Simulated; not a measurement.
# In3GaN4: competing structures

Method: DFT PBEsol, scalar-relativistic, plane waves, PAW. All cells share a 420 eV cutoff and Γ-centred k meshes spaced at most 0.3 Å⁻¹ (0.19 for metals, 2π included).

These are static lattice energies at zero pressure. Larger cells and other orderings weren't all tried, so the list isn't exhaustive. The k mesh leaves about 4 meV/atom of noise in metals. No run is spin-polarised.

```csv
#,started from,space group,atoms,V (Å³/atom),ΔE (meV/atom),gap on mesh (eV)
1,database cell,P6_3mc (No. 186),16,14.3,0,0.09
2,database cell,P3m1 (No. 156),8,14.4,36,0.00
3,sites of a reported Tl3VS4 cell,I-43m (No. 217),8,12.3,695,0.00
4,"sites of a reported BaMg4Si3 cell, changed",P4/mmm (No. 123),8,14.7,904,0.00
```

The lowest structure: Space group P6_3mc (No. 186), hexagonal, a = 6.890 Å, c = 5.584 Å. In is coordinated by 4 N at 2.13–2.17 Å; Ga is coordinated by 4 N at 1.94–1.97 Å; N on Wyckoff site c (6 atoms of the primitive cell) is coordinated by 1 Ga at 1.97 Å and 3 In at 2.16–2.17 Å; N on Wyckoff site b (2 atoms of the primitive cell) has 1 Ga at 1.94 Å and 3 In at 2.13 Å. Its energy against the elements is -0.126 eV/atom. Formation energies are uncorrected and refer to the lowest elemental structures computed at the same level (N₂ as a molecule).

```cif
data_structure
_symmetry_space_group_name_H-M 'P6_3mc'
_symmetry_Int_Tables_number 186
_cell_length_a 6.8896
_cell_length_b 6.8896
_cell_length_c 5.5844
_cell_angle_alpha 90.000
_cell_angle_beta 90.000
_cell_angle_gamma 120.000
_cell_volume 229.56
loop_
_atom_site_label
_atom_site_type_symbol
_atom_site_symmetry_multiplicity
_atom_site_Wyckoff_symbol
_atom_site_fract_x
_atom_site_fract_y
_atom_site_fract_z
_atom_site_occupancy
In1 In 6 c 0.16944 0.83056 0.49834 1
Ga1 Ga 2 b 0.66667 0.33333 0.49942 1
N1 N 6 c 0.17686 0.82314 0.88608 1
N2 N 2 b 0.66667 0.33333 0.84733 1
```

The second: Space group P3m1 (No. 156), trigonal, a = 3.447 Å, c = 11.235 Å. In on Wyckoff site a (1 atom of the primitive cell) has 4 N at 2.13–2.15 Å; In on Wyckoff site b (1 atom of the primitive cell) has 4 N at 2.13–2.15 Å; In on Wyckoff site b (1 atom of the primitive cell) has 4 N at 2.13–2.18 Å; Ga has 1 N at 1.93 Å and 3 N at 2.07 Å.

**Question.** At what pressure would number 3, the only denser structure, take over if both were incompressible?

**Answer.** ΔE/ΔV is 695 meV/atom over 14.35 − 12.26 Å³/atom, about 53 GPa. This crude estimate ignores compression.

Time and hardware: 10 of the runs behind this took 1.2 s to 4.1 min of wall time each (median 52 s), on 1 to 4 threads of various Arm Neoverse and Intel Xeon processors (where recorded). Of these: PBEsol relaxation (2 atoms), 24 s on one thread; PBEsol cell relaxation (6 runs), 32 s to 4.1 min each on one thread. Launch command of the longest: `dft run input.yaml --threads 1 --pin off --max-ram 2560MiB --backend cpu --events-out ev --progress --plain --runs-dir out`. This isn't a like-for-like benchmark. Some hosts were shared, so the times are rough. The program was a development build.
